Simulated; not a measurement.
## EuCd2Sb2

The computed numbers are results of r²SCAN, scalar-relativistic (collinear spin) in a plane-wave PAW code at 500 eV, 8×8×4 k-mesh, Gaussian smearing of 0.05 eV; PAW files: the program's generated set soft_2.

```cif
data_structure
_symmetry_space_group_name_H-M 'P-3m1'
_symmetry_Int_Tables_number 164
_cell_length_a 4.7430
_cell_length_b 4.7430
_cell_length_c 7.6834
_cell_angle_alpha 90.000
_cell_angle_beta 90.000
_cell_angle_gamma 120.000
_cell_volume 149.69
loop_
_atom_site_label
_atom_site_type_symbol
_atom_site_symmetry_multiplicity
_atom_site_Wyckoff_symbol
_atom_site_fract_x
_atom_site_fract_y
_atom_site_fract_z
_atom_site_occupancy
Cd1 Cd 2 d 0.66667 0.33333 0.36550 1
Eu1 Eu 1 a 0.00000 0.00000 0.00000 1
Sb1 Sb 2 d 0.66667 0.33333 0.75424 1
```

The chain of runs began from a structure of the Materials Project database, expanded in volume; all values here are this work's own. Such entries can be computed or ordered models and not known phases.

Magnetic state: ferromagnetic, site spin moments Eu 6.91 μB.

Problem. Which orbitals carry the states at the Fermi level, and how many states are there?

Solution. Within 0.1 eV of it: Eu 4f 56 %, Sb 5p 23 %, Cd 5s 12 % (shares among the projected shells). The Fermi level sits on a steep edge: the density of states is 0.5, 0.2 and 0.1 states/eV per cell at −0.1, 0 and +0.1 eV.

Density of states (tetrahedra, averaged over 0.3 eV; states/eV per cell of 5 atoms; energy in eV from the Fermi level; projections on Löwdin-orthogonalised atomic orbitals, summed over sites):

```csv
E,total,Sb 5p,Eu 4f up,Eu 5d up,Cd 5s,Eu 5d down
-5.80,0.0,0.0,0.0,0.0,0.0,0.0
-5.50,0.3,0.2,0.0,0.0,0.1,0.0
-5.20,3.2,1.6,0.0,0.2,1.1,0.1
-4.90,3.8,1.9,0.0,0.2,1.1,0.2
-4.60,3.0,1.5,0.0,0.1,0.8,0.1
-4.30,1.0,0.5,0.0,0.0,0.3,0.0
-4.00,0.6,0.4,0.0,0.0,0.1,0.0
-3.70,1.0,0.7,0.0,0.0,0.1,0.0
-3.40,1.9,1.4,0.0,0.1,0.1,0.0
-3.10,2.8,2.1,0.0,0.1,0.1,0.1
-2.80,4.4,3.4,0.0,0.2,0.1,0.2
-2.50,3.5,2.7,0.0,0.3,0.1,0.2
-2.20,4.0,3.0,0.0,0.3,0.1,0.2
-1.90,4.7,3.6,0.1,0.3,0.0,0.3
-1.60,3.3,2.5,0.1,0.2,0.0,0.2
-1.30,1.5,1.1,0.1,0.1,0.0,0.1
-1.00,0.6,0.5,0.1,0.0,0.0,0.0
-0.70,0.1,0.1,0.0,0.0,0.0,0.0
-0.40,22.5,0.2,22.0,0.1,0.1,0.0
-0.10,0.8,0.1,0.6,0.0,0.0,0.0
0.20,0.3,0.0,0.0,0.0,0.1,0.0
0.50,0.9,0.1,0.0,0.3,0.2,0.1
0.80,2.1,0.3,0.0,0.6,0.6,0.2
1.10,2.7,0.4,0.0,0.6,0.8,0.4
1.40,3.9,0.5,0.0,0.8,1.0,0.5
1.70,4.2,0.6,0.0,0.8,0.9,0.6
2.00,3.5,0.5,0.0,0.8,0.6,0.5
2.30,3.9,0.5,0.0,0.9,0.5,0.6
2.60,4.1,0.5,0.0,1.0,0.4,0.7
2.90,4.2,0.4,0.0,1.2,0.2,0.7
3.20,4.7,0.5,0.0,1.5,0.2,0.7
3.50,5.2,0.5,0.0,1.4,0.1,0.8
3.80,3.5,0.3,0.0,0.4,0.1,0.7
4.10,3.1,0.2,0.0,0.2,0.1,0.9
```

Formal charges Cd²⁺, Eu²⁺, Sb³⁻ leave Eu²⁺ with an open 4f⁷ shell. The run still finds no gap: within 0.1 eV of the Fermi level the projected states are 56 % Eu 4f, 23 % Sb 5p, 12 % Cd 5s.

Hund's first rule gives Eu²⁺ with 7 f electrons 7 unpaired spins, a spin moment of 7 μB; the run has 6.91 μB on Eu (atomic spheres) and 6.96 f electrons on orthogonalised orbitals. The moment is close to the ion's, so in this run the shell is localised and nearly fully polarised.

Semilocal functionals without a Hubbard U often give a metal, as here, for f-electron compounds that are insulators. These numbers lack spin–orbit coupling. The run wasn't fully tested for a lower electronic state. Site moments are of spin, integrated over atomic spheres. No antiparallel order was tried.

Cost: the run behind this (5 atoms in its input, 3 SCF iterations) took 89 s of wall time on 4 threads of Arm Neoverse V2, with a peak memory of 1.9 GiB. Command: `dft run input.yaml --threads 4 --pin off --max-ram 7168MiB --backend cpu --events-out ev --progress --plain --runs-dir out`. The host was shared, and the program was a development build.
